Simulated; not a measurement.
Input and command of a calculation (plane waves; scalar-relativistic PAW potentials unless the input names others):

```yaml
crystal:
  lattice:
    - [9.0, 0.0, 0.0]
    - [0.0, 9.3, 0.0]
    - [0.0, 0.0, 2.6069396257]
  atoms:
    - { symbol: B, position: [0.5, 0.5, -0.0175001303], spin: 0.5 }
    - { symbol: "N", position: [0.5, 0.5, 0.4825001303], spin: 0.5 }
basis:
  ecutwfc: 500
kpoints:
  mp_grid: { grid: [1, 1, 23] }
hamiltonian:
  xc: r2scan
scf:
  occupations: { method: gaussian, width: 0.05 }
  max_iter: 50
output:
  forces: true
  eigenvalues: true
  stress: true
magnetization:
  spin_polarized: 2.5
```

```bash
dft run input.yaml --threads 2 --pin off --max-ram 5120MiB --backend cpu --events-out ev --progress --plain --runs-dir out
```

Q: What will the program do with this input?

A: The program refuses it, because of a value of the wrong type (magnetization.spin_polarized: true → 2.5). With the sound run's settings it is accepted.

Abridged log:
```
Error: YAML parse error: error: line 23 column 19: invalid boolean (strict mode expects true/false)
  --> <input>:23:19
   |
21 |   stress: true
22 | magnetization:
23 |   spin_polarized: 2.5
   |                   ^ invalid boolean (strict mode expects true/false)
```